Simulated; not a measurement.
## Notes on TeI

```xyz
8
Lattice="0.0000 4.2129 0.0000 7.7484 -2.1065 0.0000 -0.2915 2.1065 -9.5135" Properties=species:S:1:pos:R:3 pbc="T T T"
I     0.7300    4.2129   -7.7772
I     6.7268    0.0000   -1.7363
Te    5.1052    4.2129   -7.9136
Te    2.3517    0.0000   -1.5999
I     5.8292    0.0000   -5.2478
I     1.6276    4.2129   -4.2658
Te    3.0733    2.1065   -7.7448
Te    4.3836    2.1065   -1.7688
```

Level: PBE, no spin polarisation; 420 eV; 5×5×5 Γ-centred mesh; fermi-dirac occupations (width 0.1 eV); the program, fixed geometry.

Task: Is there a gap, and of what kind?

Result: The gap is 0.57 eV, indirect (the least direct gap found is 0.90 eV). A semilocal functional usually gives too small a gap.

Task: Is the cell too large or too small?

Result: The pressure is 0.9 GPa (compression positive), so with the atoms held at these fractions the cell would first expand.

Task: Give the Bader charges.

Result: Bader charges in e: Te +0.23, I -0.31 to -0.15. In the mean Te gives up most and I takes most.

Task: Which atom feels the largest force, and which way?

Result: The largest is on Te3 (and as large on other atoms): 0.23 eV/Å, components (-0.13, 0.00, -0.18). It makes 159° with the line to a nearest neighbour, I5 at 2.76 Å, pointing away from it.

Task: Is it stable against the elements?

Result: -0.06 eV an atom against the elements' usual phases (free molecules for gases, crystals otherwise, with no correction for O₂ or N₂), so it is bound against them; other compounds may still compete. Relaxing would lower it.

Task: What do density and ELF say about some of the short contacts?

Result: Te–I at 2.76 Å: least valence density 0.46 e/Å³ and ELF 0.62 there. Te–Te at 2.93 Å: least valence density 0.36 e/Å³ and ELF 0.64 there. I–I at 3.62 Å: least valence density 0.10 e/Å³ and ELF 0.12 there, a closed-shell (ionic or weak) contact. These are pseudo-fields; inside the PAW spheres they differ from the all-electron ones.

Task: What is the character of the valence top and the conduction bottom?

Result: Within 0.7 eV of the edges, the states project mainly on I p (64 %) and Te p (33 %) below the gap and on Te p (67 %) and I p (25 %) above it.

Origin: a database entry at a rescaled volume. Caveats: no spin-orbit coupling, which can shift this gap by tenths of an eV.

Run time: the run behind this (8 atoms in its input) took 2.9 min of wall time on one thread (processor not recorded). The program was a development build.
